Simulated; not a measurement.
Runs of the program on SbPd. The structure is hexagonal, space group P6_3/mmc (No. 194). The conventional cell has a = 4.075 Å, b = 4.075 Å, c = 5.591 Å, α = 90.00°, β = 90.00°, γ = 120.00°. Sb (site symmetry -6m2) has 6 Pd at 2.74 Å as nearest neighbours. Around Pd (site symmetry -3m) lie 6 Sb at 2.74 Å and 2 Pd at 2.80 Å.

```csv
level,cutoff (eV),gap on the mesh (eV),pressure (GPa),relaxed volume (Å³/atom)
RPBE,420,none,0.0,21.69
revPBE,420,none,0.0,21.54
LDA,420,none,0.0,19.70
BLYP,420,none,0.0,(b)
r2SCAN,500,none,0.0,(a)
PBEsol,420,none,0.0,20.19
```

Alike in all rows: task relaxation of cell and atoms; potentials or basis built-in PAW; no spin polarisation; cell relaxed; k mesh 8 × 8 × 5; smearing fermi-dirac 0.05 eV.

**Question.** Estimate the missing entries.

**Answer.** (a) 20.64; (b) 22.70.

Caveats: the plane-wave basis is chosen anew once the cell has moved, so the energies of steps on either side of that aren't comparable; the PAW data sets come from PBE, with cores solved anew for the run's functional, which leaves a small shift of forces and pressure.

A k mesh can miss the band edges, and the runs leave out spin-orbit coupling on Pd, Sb.

A gap of «none» marks a metal or a gap under the smearing width.

Runs at the PBE level aren't shown here.

Wall times with 4 atoms in the input: BLYP cell relaxation, 44 s; PBEsol cell relaxation, 51 s; LDA cell relaxation, 61 s; RPBE cell relaxation, 64 s; r2SCAN cell relaxation, 69 s; revPBE cell relaxation, 1.8 min. They ran on one thread of Intel Xeon at 2.3 GHz. Each time covers all that its run computed. The hosts were shared, and the program was a development build.
